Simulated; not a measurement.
**FeO: equation of state with LDA**

Crystal: FeO.

```xyz
2
Lattice="-1.6021 1.6021 2.0834 1.6021 -1.6021 2.0834 1.6021 1.6021 -2.0834" Properties=species:S:1:pos:R:3 pbc="T T T"
Fe    0.0000    0.0000    0.0000
O     0.0000    0.0000    2.0834
```

The cell comes from a database or a generator and needn't be the stable form of this composition.

- Program: an electronic-structure code
- Task: equation of state
- Functional: LDA
- Potentials or basis: built-in PAW
- Cutoff: 420 eV
- Density cutoff: 1680 eV
- k mesh: 12 × 12 × 12
- Occupations: fermi-dirac, width 0.05 eV
- Spin: collinear spin, ferromagnetic start
- Starting moments: [3.0, 0.0] μB

```
Equilibrium volume                        : 9.27 Å³/atom (rough: see the caveat)
Bulk modulus at fixed shape and positions : 207 GPa (rough)
```

Energy against volume, from the lowest point:
| volume (Å³/atom) | energy (meV/atom) |
| --- | --- |
| 10.053 | 0.00 |
| 10.267 | 21.22 |
| 10.481 | 46.21 |
| 10.695 | 74.61 |
| 10.909 | 106.09 |
| 11.123 | 140.29 |
| 11.337 | 176.89 |

All runs of the series together: 38 s on 2 threads of Arm Neoverse V2, on a shared host.

Caveat: the minimum lies near or beyond the end of the volumes run; the cell was scaled at fixed shape and fractional positions, which overstates the stiffness of a crystal with free parameters, most of all of layers and chains.
